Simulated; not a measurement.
# Straining YB$_{2}$

These are results of DFT PBEsol, scalar-relativistic, plane waves, PAW, not measurements. Settings: 420 eV cutoff, 15×15×12 k-mesh, Gaussian smearing of 0.10 eV, no spin polarisation.

Reference structure (relaxed):

```
CELL_PARAMETERS angstrom
3.27252 0.00000 0.00000
-1.63626 2.83408 0.00000
0.00000 0.00000 3.82579
ATOMIC_POSITIONS crystal
Y 0.00000 0.00000 0.00000
B 0.33333 0.66667 0.50000
B 0.66667 0.33333 0.50000
```

Deformation: c alone is stretched, the rest of the cell is held and the atoms relax, all within the symmetry that the strain leaves. Energies are extrapolated to zero smearing. Stress is positive in compression, on the Cartesian axes of the cell above.

Strains computed: -6.0, -4.0, -2.0, +2.0, +4.0, +6.0 %.

(1) At which strain does the energy stand 5.2 meV/atom over the relaxed crystal with σxx = 1.87, σyy = 1.87, σzz = 7.31 GPa?

Answers

(1) -2.0 %.

Cost: 7 of the runs behind this (PBEsol single point; inputs of 3 atoms) took 2.3 to 6.5 s of wall time each (median 2.4 s), on one thread (processor not recorded). The program was a development build.
